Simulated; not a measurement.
The calculation used an electronic-structure code, DFT PBE, scalar-relativistic, plane waves, PAW.

Levels along Γ–X–M–Γ–R–X | R–M, in eV from a zero inside the gap, sorted by energy at each point. Points in fractions of the primitive reciprocal vectors: Γ (0.000 0.000 0.000), X (0.000 0.500 0.000), M (0.500 0.500 0.000), R (0.500 0.500 0.500).
| point | k (1/Å, with 2π) | band 20 | band 21 | band 22 | band 23 | band 24 | band 25 | band 26 |
| --- | --- | --- | --- | --- | --- | --- | --- | --- |
| Γ | 0.000 | -1.81 | -1.54 | -1.54 | -1.54 | 0.52 | 6.25 | 6.25 |
| - | 0.381 | -1.71 | -1.66 | -1.53 | -1.53 | 2.23 | 4.22 | 5.70 |
| X | 0.762 | -1.77 | -1.44 | -1.44 | -0.84 | 2.19 | 4.62 | 5.23 |
| - | 1.143 | -1.75 | -1.60 | -1.05 | -1.00 | 3.20 | 4.58 | 4.68 |
| M | 1.524 | -1.77 | -1.31 | -1.26 | -0.52 | 4.14 | 4.14 | 4.14 |
| - | 2.062 | -1.87 | -1.66 | -1.23 | -1.15 | 3.05 | 4.21 | 4.83 |
| Γ | 2.601 | -1.81 | -1.54 | -1.54 | -1.54 | 0.52 | 6.25 | 6.25 |
| - | 3.261 | -1.35 | -1.14 | -1.14 | -1.07 | 2.94 | 4.46 | 5.12 |
| R | 3.921 | -1.30 | -0.55 | -0.55 | -0.55 | 5.57 | 5.57 | 5.57 |
| - | 4.460 | -1.83 | -1.24 | -1.06 | -0.89 | 3.85 | 4.12 | 5.43 |
| X | 4.998 | -1.77 | -1.44 | -1.44 | -0.84 | 2.19 | 4.62 | 5.23 |
| R | 4.998 | -1.30 | -0.55 | -0.55 | -0.55 | 5.57 | 5.57 | 5.57 |
| - | 5.379 | -1.30 | -1.05 | -1.05 | -0.54 | 4.68 | 4.68 | 5.02 |
| M | 5.760 | -1.77 | -1.31 | -1.26 | -0.52 | 4.14 | 4.14 | 4.14 |

The cell has space group Pm-3m, 5 atoms and 46 electrons in the valence of the PAW potentials, and holds 3 elements, among them Sn; it is relaxed at this level.

Cutoff 420 eV, k mesh 8×8×8. No spin polarisation.

Task: Which material gives these bands?

Result: SnPbO$_{3}$, conventional cell a = 4.123 Å (cubic). Other compounds weren't ruled out.

Spin-orbit coupling is left out, which matters for the bands of heavy elements.

It was relaxed from a Materials Project cell.

Wall-clock times with 5 atoms in the input, where recorded: PBE cell relaxation, 24 s; PBE single point, 68 s. They ran on one thread of Intel Xeon Platinum 8175M (Skylake/Cascade Lake). Launch command: `dft run input.yaml --threads 1 --pin off --max-ram 2560MiB --backend cpu --events-out ev --progress --plain --runs-dir out`. The times give a sense of scale, and aren't a controlled comparison. The hosts were shared with other jobs. The program was a development build.
